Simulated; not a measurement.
Theory: DFT PBE, scalar-relativistic, plane waves, PAW. All cells share a 420 eV cutoff and Γ-centred k meshes spaced at most about 0.3 Å⁻¹ (about 0.25 or finer for metals, 2π included). No spin polarisation.

Each guess is relaxed in cell and atoms at zero pressure, on a coarse mesh first where it starts far from rest and then on a converged one. The steps can't lower the symmetry of the start, but it can rise. Energies are static (0 K, no zero-point motion).

Two unrelaxed guesses for InSb:

A.

```yaml
crystal:
  lattice:
    - [4.09226, 0.00000, 0.00000]
    - [0.00000, 4.09226, 0.00000]
    - [0.00000, 0.00000, 8.10989]
  atoms:
    - { symbol: In, position: [0.50000, 0.00000, 0.99400] }
    - { symbol: In, position: [0.00000, 0.50000, 0.00600] }
    - { symbol: Sb, position: [0.50000, 0.50000, 0.50000] }
    - { symbol: Sb, position: [0.00000, 0.00000, 0.50000] }
```

B.

```yaml
crystal:
  lattice:
    - [4.45708, 0.00000, 0.00000]
    - [0.00000, 4.45708, 0.00000]
    - [0.00000, 0.00000, 9.66118]
  atoms:
    - { symbol: In, position: [0.50000, 0.00000, 0.00000] }
    - { symbol: In, position: [0.00000, 0.50000, 0.00000] }
    - { symbol: In, position: [0.50000, 0.50000, 0.00000] }
    - { symbol: Sb, position: [0.00000, 0.00000, 0.77557] }
    - { symbol: Sb, position: [0.00000, 0.00000, 0.22443] }
    - { symbol: Sb, position: [0.00000, 0.00000, 0.50000] }
```

Question: Which guess leads to the lower structure, and by how much?

Answer: A ends lower, by 0.38 eV/atom. A: P4/nmm at 34.0 Å³/atom → P4/mmm (CuAu (L1_0) type) at 28.3 Å³/atom; B: P4/mmm at 32.0 Å³/atom → P4/mmm at 48.6 Å³/atom. Counting Sb atoms around In (those within 1.25 times the shortest such distance or 1.15 times the sum of covalent radii; the shortest distance is added where it is long for a bond; a slash parts the counts of unlike sites), the end of A has In 8 from 3.5 Å and the end of B has In 4/8 from 4.4 Å. The end of B holds Sb–Sb units of three or more atoms (shortest 2.75 Å); in the end of A the shortest Sb–Sb distance is 3.30 Å, near bonding range too. End of A. Conventional cell: a = 3.300 Å, c = 5.192 Å. In is surrounded by 4 In at 3.30 Å and 8 Sb at 3.49 Å; Sb has 4 Sb at 3.30 Å and 8 In at 3.49 Å. End of B. Conventional cell: a = 5.777 Å, c = 8.742 Å. Around In on a site of symmetry mmm lie 2 In at 2.89 Å and 4 Sb at 3.31 Å; In on a site of symmetry 4/mmm has 4 In at 2.89 Å; around Sb on a site of symmetry 4mm lie 1 Sb at 2.75 Å, 1 Sb at 3.24 Å and 4 In at 3.31 Å; 1 more site not described.

Ends held by symmetry can be saddle points. Neither end is the lowest form computed: that has the zinc blende type, space group F-43m (No. 216), is reached from a cell as deposited in COD and lies 209 meV/atom below the better end. Even the lowest of the cells shown lies +0.08 eV/atom against the elements. These runs have no spin–orbit coupling, which can matter for Sb. Some candidate types were left out of the draw beforehand, so a known form may be missing.
